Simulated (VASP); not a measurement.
Wanted: the native input for a VASP 6.6.1 run.

```
Task                   : single point
Functional             : PBE
Potentials or basis    : VASP PAW PBE potentials, release 64 (Cs_sv, Br)
Cutoff                 : 520 eV
k mesh                 : 6 × 6 × 6
Occupations            : fermi-dirac, width 0.05 eV
Spin                   : no spin polarisation
Further INCAR settings : ALGO = Normal; EDIFF = 1e-07; NBANDS = 15
```

The structure of CsBr lies in POSCAR:

```
CsBr
1.0
    0.0000000000      3.6610350593      3.6610350593
    3.6610350593      0.0000000000      3.6610350593
    3.6610350593      3.6610350593      0.0000000000
Cs Br
1 1
Direct
   -0.0035120000      0.0014610000      0.0041110000
    0.5005020000      0.4980900000      0.4989750000
```

The cell comes from a database or a generator and needn't be the stable form of this composition.

The cell isn't the ideal one: atoms moved at random, drawn with an rms of 0.05 Å.

The input as run:

INCAR

```
PREC = Accurate
ENCUT = 520
EDIFF = 1E-7
ISMEAR = -1
SIGMA = 0.05
LREAL = F
LASPH = T
NELM = 100
ALGO = Normal
ISIF = 2
LWAVE = F
LCHARG = F
GGA = PE
NBANDS = 15
```

KPOINTS

```
regular mesh
0
Gamma
  6 6 6
```

Potentials or basis: VASP PAW PBE potentials, release 64 (Cs_sv, Br).

The run is started by

```console
$ cat potpaw_PBE.64/Cs_sv/POTCAR potpaw_PBE.64/Br/POTCAR > POTCAR
$ mpirun -np 1 vasp_std > vasp.out
```

Results of the run:

| Quantity | Value |
| --- | --- |
| Pressure | 0.3 GPa |
| Largest force | 0.028 eV/Å |
| Band gap on the k mesh | 4.33 eV, direct |

Caveat: spin-orbit coupling is left out, which moves the levels of the heavy elements.

Wall time 110 s on 1 thread of Intel(R) Xeon(R) Platinum 8559C (Emerald Rapids), with other jobs on the host, peak memory 0.34 GiB.
